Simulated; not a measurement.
**CdSe: energies, forces and stress near the listed structure**

How do energy, forces, pressure and gap of CdSe change under random distortions, further strains and shifts, swapped elements, distortions that keep the symmetry? Each case is one self-consistent run.

Computed with an electronic-structure code (DFT PBE, scalar-relativistic, plane waves, PAW, unless a step's input says otherwise).

### Step 1. The structure to begin with

It takes space group F-43m (No. 216, cubic). Conventional cell: a = 6.141 Å, b = 6.141 Å, c = 6.141 Å, α = 90.00°, β = 90.00°, γ = 90.00°. Around Cd (site symmetry -43m) lie 4 Se at 2.66 Å. Se (site symmetry -43m) is surrounded by 4 Cd at 2.66 Å.

As a file:

```
Cd Se
1.0
     0.00000    3.07027    3.07027
     3.07027    0.00000    3.07027
     3.07027    3.07027    0.00000
Cd Se
1 1
Direct
  0.00000 0.00000 0.00000
  0.75000 0.75000 0.75000
```

The structure comes from the Materials Project (structure only).

### Step 2. A change within the space group

What differs from the listed cell: strain xx, yy, zz, yz, xz, xy = -3.5, -3.5, -3.5, +0.0, +0.0, +0.0 %.

Contents of input.yaml:

```yaml
crystal:
  lattice:
    - [0.0, 2.9640705178, 2.9640705178]
    - [2.9640705178, 0.0, 2.9640705178]
    - [2.9640705178, 2.9640705178, 0.0]
  atoms:
    - { symbol: Cd, position: [0.0, 0.0, 0.0] }
    - { symbol: Se, position: [0.75, 0.75, 0.75] }
basis:
  ecutwfc: 420
kpoints:
  mp_grid: { grid: [10, 10, 10] }
hamiltonian:
  xc: pbe
scf:
  occupations: { method: gaussian, width: 0.05 }
output:
  forces: true
  stress: true
  eigenvalues: true
```

Started as:

```
> dft run input.yaml --threads 1 --pin off --max-ram 1331MiB --backend cpu --events-out ev --progress --plain --runs-dir out
```

### Step 3. A distortion that keeps the symmetry

input.yaml: that of step 2 with these lines changed.

```diff
@@ -2,5 +2,5 @@
   lattice:
-    - [0.0, 2.9640705178, 2.9640705178]
-    - [2.9640705178, 0.0, 2.9640705178]
-    - [2.9640705178, 2.9640705178, 0.0]
+    - [0.0, 2.9646538694, 2.9646538694]
+    - [2.9646538694, 0.0, 2.9646538694]
+    - [2.9646538694, 2.9646538694, 0.0]
   atoms:
```

### Step 4. A random distortion, cell strained

Contents of input.yaml:

```yaml
crystal:
  lattice:
    - [-0.0075835699, 3.0057033953, 2.9988259878]
    - [2.9971680414, 0.0435671483, 2.9476752696]
    - [3.0362525937, 2.9936372295, 0.0044825959]
  atoms:
    - { symbol: Cd, position: [0.0300087497, 0.0150100747, -0.0336370937] }
    - { symbol: Se, position: [0.7199912503, 0.7349899253, 0.7836370937] }
basis:
  ecutwfc: 420
kpoints:
  mp_grid: { grid: [10, 10, 10] }
hamiltonian:
  xc: pbe
scf:
  occupations: { method: gaussian, width: 0.05 }
output:
  forces: true
  stress: true
  eigenvalues: true
```

### Step 5. One element swapped, cell strained: Cd → Mg, first probe

Contents of input.yaml:

```yaml
crystal:
  lattice:
    - [0.0, 3.1267602113, 3.1267602113]
    - [3.1267602113, 0.0, 3.1267602113]
    - [3.1267602113, 3.1267602113, 0.0]
  atoms:
    - { symbol: Mg, position: [0.0, 0.0, 0.0] }
    - { symbol: Se, position: [0.75, 0.75, 0.75] }
basis:
  ecutwfc: 420
kpoints:
  mp_grid: { grid: [6, 6, 6] }
hamiltonian:
  xc: pbe
scf:
  occupations: { method: gaussian, width: 0.1 }
output:
  forces: true
  stress: true
  eigenvalues: true
```

### Step 6. One element swapped, cell strained: Cd → Mg

input.yaml: that of step 5 with these lines changed.

```diff
@@ -11,3 +11,3 @@
 kpoints:
-  mp_grid: { grid: [6, 6, 6] }
+  mp_grid: { grid: [8, 8, 8] }
 hamiltonian:
@@ -15,3 +15,3 @@
 scf:
-  occupations: { method: gaussian, width: 0.1 }
+  occupations: { method: gaussian, width: 0.02 }
 output:
@@ -20 +20,2 @@
   eigenvalues: true
+  populations: true
```

### Step 7. Random moves and strain, cell strained

Contents of input.yaml:

```yaml
crystal:
  lattice:
    - [-0.0055878936, 3.0489635165, 3.0559023294]
    - [3.0419632981, 0.0158118967, 3.0345025391]
    - [3.0670781166, 3.0526785446, -0.0093029217]
  atoms:
    - { symbol: Cd, position: [0.0003664171, -0.0028287403, -0.0052617502] }
    - { symbol: Se, position: [0.7496335829, 0.7528287403, 0.7552617502] }
basis:
  ecutwfc: 420
kpoints:
  mp_grid: { grid: [10, 10, 10] }
hamiltonian:
  xc: pbe
scf:
  occupations: { method: gaussian, width: 0.05 }
output:
  forces: true
  stress: true
  eigenvalues: true
```

### Step 8. Substitution of an element, cell strained: Cd → Mg, first probe

Contents of input.yaml:

```yaml
crystal:
  lattice:
    - [0.0, 2.9803615164, 2.9803615164]
    - [2.9803615164, 0.0, 2.9803615164]
    - [2.9803615164, 2.9803615164, 0.0]
  atoms:
    - { symbol: Mg, position: [0.0, 0.0, 0.0] }
    - { symbol: Se, position: [0.75, 0.75, 0.75] }
basis:
  ecutwfc: 420
kpoints:
  mp_grid: { grid: [6, 6, 6] }
hamiltonian:
  xc: pbe
scf:
  occupations: { method: gaussian, width: 0.1 }
output:
  forces: true
  stress: true
  eigenvalues: true
```

### Step 9. Substitution of an element, cell strained: Cd → Mg

input.yaml: that of step 8 with these lines changed.

```diff
@@ -11,3 +11,3 @@
 kpoints:
-  mp_grid: { grid: [6, 6, 6] }
+  mp_grid: { grid: [8, 8, 8] }
 hamiltonian:
@@ -15,3 +15,3 @@
 scf:
-  occupations: { method: gaussian, width: 0.1 }
+  occupations: { method: gaussian, width: 0.02 }
 output:
```

What does the calculation give? Wanted: for each run, case; energy; pressure; largest force.

The runs gave:

| step | case | energy (meV/atom) | pressure (GPa) | largest force (eV/Å) | gap on the mesh (eV) |
| --- | --- | --- | --- | --- | --- |
| 2 | a change within the space group | +0.0 | 8.1 | 0.00 | 0.76 |
| 3 | a distortion that keeps the symmetry | -0.8 | 8.0 | 0.00 | 0.76 |
| 4 | a random distortion, cell strained | +94.1 | 8.2 | 1.65 | 0.75 |
| 6 | one element swapped, cell strained: Cd → Mg | n/a | -4.4 | 0.00 | 2.04 |
| 7 | random moves and strain, cell strained | -67.6 | 2.4 | 0.31 | 0.56 |
| 9 | substitution of an element, cell strained: Cd → Mg | n/a | 0.8 | 0.00 | 2.62 |

Energies are counted from step 2, with the smearing taken to zero. Other atoms or functionals have another zero of energy (n/a). 

Among the distorted cells of the listed formula and level the largest force, 1.65 eV/Å, comes in step 4, shared by 2 atoms. Among the distorted cells of the listed formula and level the gap runs from 0.56 eV to 0.76 eV.

These are semilocal Kohn-Sham gaps, which aren't the measured quantity. Such gaps usually fall short of the measured ones.

Run times: 8 timed runs behind this (PBE single point; inputs of 2 atoms) took 2.4 to 88 s of wall time each (median 6.8 s), on one thread (processor not recorded). The program was a development build.
